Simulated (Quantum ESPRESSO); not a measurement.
ZrO2:

```xyz
12
Lattice="5.1487 0.0000 0.0000 0.0000 5.2023 0.0000 -0.8478 0.0000 5.2552" Properties=species:S:1:pos:R:3 pbc="T T T"
Zr    0.8210    2.3946    3.7259
Zr    3.0560    4.9958    4.1568
Zr    3.4799    2.8077    1.5293
Zr    1.2449    0.2065    1.0983
O    -0.3601    0.8766    4.4474
O     4.2372    3.4777    3.4353
O     4.6611    4.3257    0.8077
O     0.0637    1.7246    1.8199
O     1.4816    3.8710    5.1459
O     2.3954    1.2699    2.7369
O     2.8193    1.3313    0.1093
O     1.9055    3.9324    2.5183
```

* Program: Quantum ESPRESSO 7.5
* Task: single point
* Functional: PBE
* Potentials or basis: SSSP 1.3 efficiency PBE
* Cutoff: 748 eV
* Density cutoff: 5987 eV
* k mesh: 5 × 5 × 5
* Occupations: fermi-dirac, width 0.05 eV
* Spin: no spin polarisation

On this cell: pressure 4.4 GPa; largest force 0.140 eV/Å; band gap on the k mesh 3.69 eV, indirect (least direct gap 3.74 eV).

The same run follows on a disturbed copy (atoms moved at random, drawn with an rms of 0.05 Å):

```
CELL_PARAMETERS angstrom
5.14870 0.00000 0.00000
0.00000 5.20230 0.00000
-0.84776 0.00000 5.25516
ATOMIC_POSITIONS crystal
Zr 0.27209 0.46094 0.70766
Zr 0.72466 0.95978 0.78699
Zr 0.73566 0.54447 0.29032
Zr 0.27946 0.03798 0.20890
O 0.06237 0.15917 0.84232
O 0.92925 0.66522 0.65365
O 0.92736 0.84025 0.15603
O 0.06389 0.32970 0.34891
O 0.45815 0.75296 0.98770
O 0.55011 0.24035 0.51975
O 0.54967 0.25014 0.02449
O 0.45197 0.75389 0.48110
```

Question: What changes?

Answer: The energy moves by +14.5 meV/atom; pressure 5.4 GPa; largest force 1.334 eV/Å; band gap on the k mesh 3.83 eV, indirect (least direct gap 3.87 eV).

Forces in eV/Å, atoms in the order of the input:
```
Zr   0.591 -0.431  0.408
Zr  -0.719  0.173  0.144
Zr  -1.159 -0.276 -0.258
Zr   0.170  0.154  0.217
O    0.894  0.817 -0.007
O    0.341 -0.098  0.261
O    0.492 -0.216  0.208
O    0.570 -0.116 -0.093
O   -0.571 -0.990 -0.688
O   -0.249  0.168  0.124
O   -0.056  0.867 -0.300
O   -0.304 -0.053 -0.015
```

Stress tensor (GPa, compression positive):
```
 6.40 -0.21 -0.05
-0.21  5.76 -0.31
-0.05 -0.31  4.10
```

Caveats: an odd mesh through Γ misses points on the zone boundary, where band edges often lie.

Of two timed runs behind this (PBE single point; inputs of 12 atoms), the shorter took 1.9 min of wall time and the longer 3 min, on 2 MPI ranks of Intel Xeon 6975P-C (Granite Rapids). Launch command of the longer: `OMP_NUM_THREADS=1 mpirun -n 2 pw.x -nk 2 -in pw.in > pw.out`. The hosts were shared with other jobs.
